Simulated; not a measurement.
Runs of the program on YbSe. The structure is cubic, space group Fm-3m (No. 225). Conventional cell: a = 5.867 Å, b = 5.867 Å, c = 5.867 Å, α = 90.00°, β = 90.00°, γ = 90.00°. Yb (site symmetry m-3m) has 6 Se at 2.93 Å as nearest neighbours. Se (site symmetry m-3m) has 6 Yb at 2.93 Å as nearest neighbours.

| task | level | U | fixed moment (μB) | k mesh | hubbard projectors | double counting | gap on the mesh (eV) | pressure (GPa) | moment (μB) |
| --- | --- | --- | --- | --- | --- | --- | --- | --- | --- |
| projected density of states | PBEsol+U | Yb f U = 6 eV | - | 8 × 8 × 8 | ortho-atomic (the default) | fll (the default) | 0.84 | -0.6 | 0.00 |
| single point | PBEsol | - | 1.5 | 7 × 7 × 7 | - | - | - | -5.7 | 1.50 |
| projected density of states | PBEsol+U | Yb f U = 4 eV | - | 8 × 8 × 8 | ortho-atomic (the default) | fll (the default) | 0.36 | -1.2 | 0.00 |
| projected density of states | PBEsol | - | - | 8 × 8 × 8 | - | - | none | (b) | 0.00 |
| single point | PBEsol | - | 1.0 | 7 × 7 × 7 | - | - | - | -4.9 | 1.00 |
| single point | PBEsol | - | 0.2 | 7 × 7 × 7 | - | - | - | -3.8 | 0.20 |
| projected density of states | PBEsol+U | Yb f U = 8 eV | - | 8 × 8 × 8 | ortho-atomic (the default) | fll (the default) | (c) | (a) | 0.00 |
| projected density of states | PBEsol+U | Yb f U = 2 eV | - | 8 × 8 × 8 | ortho-atomic (the default) | fll (the default) | none | -2.2 | 0.00 |

Alike in all rows: potentials or basis built-in PAW; spin collinear, ferromagnetic start; cell as given; cutoff (eV) 420; smearing fermi-dirac 0.05 eV.

Question: Estimate the missing entries.

Answer: (a) -0.1; (b) -3.6; (c) 1.16.

Caveats: spin-orbit coupling is left out, which moves the levels of the heavy elements; the PAW data sets come from PBE, with cores solved anew for the run's functional, which leaves a small shift of forces and pressure; the magnetic or orbital state may not be the lowest (some runs); without U or exact exchange the f levels are misplaced, which can close gaps and shift moments and volumes (some runs); the total moment is fixed, so each spin has its own Fermi level (some runs); the thresholds are loose for stress (some runs); the starting moments weren't kept (some runs).

A k mesh can miss the band edges, and the runs leave out spin-orbit coupling on Se, Yb.

A gap of «none» marks a metal or a gap under the smearing width.

Run times: 8 timed runs behind this (inputs of 2 atoms) needed 2.2 to 46 s of wall time each (median 17 s), on 2 threads of Arm Neoverse V2. Launch command: `dft run input.yaml --threads 2 --pin off --max-ram 5632MiB --backend cpu --events-out ev --progress --plain --runs-dir out`. The hosts were shared, so the times are rough. The program was a development build.
